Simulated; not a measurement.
The system is FeP.

```
Fe P
1.0
     5.18700    0.00000    0.00000
     0.00000    3.09300    0.00000
     0.00000    0.00000    5.79300
Fe P
4 4
Direct
  0.49500 0.75000 0.30000
  0.50500 0.25000 0.70000
  0.00500 0.25000 0.80000
  0.99500 0.75000 0.20000
  0.31000 0.75000 0.93000
  0.69000 0.25000 0.07000
  0.19000 0.25000 0.43000
  0.81000 0.75000 0.57000
```

Alike in all runs: program unnamed; functional PBE; potentials or basis built-in PAW; cutoff 420 eV (not typed: the program's choice for these potentials); k mesh 5 × 9 × 5; occupations fermi-dirac, width 0.05 eV.

The same cell was started in several ways:

| start | free energy over the lowest (meV/atom) | net moment (μB) | site or absolute moments (μB) | gap |
| --- | --- | --- | --- | --- |
| collinear spin, ferromagnetic start of up to 3 μB | 9.4 | 1.71 | Fe +0.45; P -0.02 | none (metal or under the smearing width) |
| no spin polarisation | 23.3 | - | - | none (metal or under the smearing width) |
| collinear spin, ferrimagnetic start of up to 3 μB | 0.0 | 0.00 | Fe +0.72, -0.72; P -0.00, +0.00 | none (metal or under the smearing width) |
| collinear spin, random start of up to 2.72 μB | 3.9 | -0.92 | Fe -0.51, -0.61, +0.72, -0.57; P +0.01 | none (metal or under the smearing width) |
| collinear spin, antiferromagnetic start of up to 3 μB | 0.0 | 0.00 | Fe +0.72, -0.72; P -0.00, +0.00 | none (metal or under the smearing width) |

The spin-polarised runs without a constraint all converged, yet they end up to 9 meV/atom apart: a converged run can sit in a state that isn't the lowest. Allowing spin polarisation gains 23 meV/atom. A still lower state may exist.

Caveats: the magnetic or orbital state may not be the lowest (some runs).

Time and hardware: 5 timed runs behind this (PBE single point; inputs of 8 atoms) took 4.5 to 35 s of wall time each (median 21 s), on 4 threads of Arm Neoverse V1. Launch command: `dft run input.yaml --threads 4 --pin off --max-ram 11264MiB --backend cpu --events-out ev --progress --plain --runs-dir out`. The hosts were shared, so the times are rough. The program was a development build.
